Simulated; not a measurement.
Crystal: SnAs.

```
Sn As
1.0
     0.00000    2.84050    2.84050
     2.84050    0.00000    2.84050
     2.84050    2.84050    0.00000
Sn As
1 1
Cartesian
  0.0000 0.0000 0.0000
  2.8405 2.8405 2.8405
```

| Quantity | Value |
| --- | --- |
| Program | unnamed code |
| Task | relaxation of cell and atoms |
| Functional | PBE0 |
| Potentials or basis | built-in PAW |
| Cutoff | 420 eV (not typed: the program's choice for these potentials) |
| k mesh | 4 × 4 × 4 |
| Occupations | fermi-dirac, width 0.05 eV |
| Spin | no spin polarisation |

At the start: volume 22.92 Å³/atom.

Q: Where does the relaxation end?

A: It ends after 4 steps and the volume is 23.35 Å³/atom (+1.9 %); space group Fm-3m (No. 225, to 0.05 Å).

Step by step:
| step | energy change (eV) | largest force (eV/Å) | volume (Å³) |
| --- | --- | --- | --- |
| 1 | 0.0000 | 0.0000 | 45.84 |
| 2 | -0.0037 | 0.0000 | 46.73 |
| 3 | -0.0037 | 0.0000 | 46.70 |
| 4 | -0.0041 | 0.0000 | 46.70 |

Final structure:
```yaml
crystal:
  lattice:
    - [0.00000, 2.85817, 2.85817]
    - [2.85817, 0.00000, 2.85817]
    - [2.85817, 2.85817, 0.00000]
  atoms:
    - { symbol: Sn, position: [0.00000, 0.00000, 0.00000] }
    - { symbol: As, position: [0.50000, 0.50000, 0.50000] }
```

Caveat: the k mesh is coarse (spacing up to 0.48 Å⁻¹), so the values aren't converged, least of all with exact exchange; the plane-wave basis is chosen anew once the cell has moved, so the energies of steps on either side of that aren't comparable; the PAW data sets come from PBE, with cores solved anew for the run's functional, which leaves a small shift of forces and pressure.

Timing: the PBE0 cell relaxation behind this (2 atoms in its input) needed 37 s on 2 threads of Arm Neoverse V2, with a peak memory of 0.73 GiB. The command was `dft run input.yaml --threads 2 --pin off --max-ram 5632MiB --backend cpu --events-out ev --progress --plain --runs-dir out`. The host was shared with other jobs. The program was a development build.
